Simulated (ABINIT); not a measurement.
The system is HfPd.

```
CELL_PARAMETERS angstrom
3.30558 0.00000 0.00000
0.00000 3.30558 0.00000
0.00000 0.00000 3.30558
ATOMIC_POSITIONS crystal
Hf 0.00000 0.00000 0.00000
Pd 0.50000 0.50000 0.50000
```

The cell comes from a database or a generator and needn't be the stable form of this composition.

Base run:

| Item | Value |
| --- | --- |
| Program | ABINIT 10.8.3 (patched build) |
| Functional | LDA |
| Potentials or basis | JTH PAW LDA v2.0 |
| Cutoff | 626 eV |
| k mesh | 6 × 6 × 6 |
| Occupations | fermi-dirac, width 0.05 eV |
| Spin | no spin polarisation |

Its results: band gap on the k mesh none (metal or under the smearing width); pressure -8.3 GPa.

Question: The run is repeated on the same cell with these changes: k mesh from 6 × 6 × 6 to 3 × 3 × 3. What comes out?

Answer: Band gap on the k mesh none (metal or under the smearing width); pressure -10.4 GPa.

Caveats: some runs use coarse meshes.

Run times: of two timed runs behind this (LDA single point; inputs of 2 atoms), the shorter needed 10 s of wall time and the longer 33 s, on one thread of Arm Neoverse V1. Launch command: `abinit run.abi > log 2>&1`. The hosts were shared with other jobs, which can slow a run.
